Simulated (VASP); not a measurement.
## Hf2Si: single point with PBE

Hf2Si:

```
Hf Si
1.0
    -3.27535    3.27535    2.58282
     3.27535   -3.27535    2.58282
     3.27535    3.27535   -2.58282
Hf Si
4 2
Direct
  0.84351 0.65649 0.50000
  0.34351 0.84351 0.18703
  0.15649 0.34351 0.50000
  0.65649 0.15649 0.81297
  0.75000 0.75000 0.00000
  0.25000 0.25000 0.00000
```

The cell comes from a database or a generator and needn't be the stable form of this composition.

```json
{
 "Program": "VASP 6.6.1",
 "Task": "single point",
 "Functional": "PBE",
 "Potentials or basis": "VASP PAW PBE potentials, release 64 (Hf_pv, Si)",
 "Cutoff": "520 eV",
 "k mesh": "4 × 4 × 4",
 "Occupations": "gaussian, width 0.1 eV",
 "Spin": "no spin polarisation"
}
```

```
Pressure               : 1.8 GPa
Largest force          : 0.109 eV/Å
Band gap on the k mesh : none (metal or under the smearing width)
```

Forces on the atoms (eV/Å):
```
Hf   0.077 -0.077  0.000
Hf  -0.077 -0.077  0.000
Hf  -0.077  0.077  0.000
Hf   0.077  0.077  0.000
Si   0.000  0.000  0.000
Si   0.000  0.000  0.000
```

Stress tensor (GPa, compression positive):
```
1.37 0.00 0.00
0.00 1.37 0.00
0.00 0.00 2.67
```

Levels at points of the mesh, in eV from the Fermi level:
```csv
k point,band 21,band 22,band 23,band 24,band 25,band 26,band 27,band 28
"(0.00, 0.00, 0.00)",-1.22,-1.22,-0.95,-0.84,2.08,2.13,2.16,2.61
"(0.50, 0.00, 0.00)",-0.67,-0.67,-0.45,-0.45,0.25,0.25,2.05,2.05
"(0.50, 0.50, 0.00)",-1.38,-1.02,-0.61,-0.39,1.38,1.42,1.74,2.21
"(0.50, 0.50, 0.50)",-0.83,-0.41,0.07,0.39,0.44,0.44,1.40,1.50
```

Run time: 24 s on 1 thread of Intel(R) Xeon(R) 6975P-C (Granite Rapids), on a shared host, peak memory 0.24 GiB.

Caveat: the k mesh is coarse (spacing up to 0.39 Å⁻¹), so the values aren't converged. Spin-orbit coupling is left out, which matters for the levels of Hf.
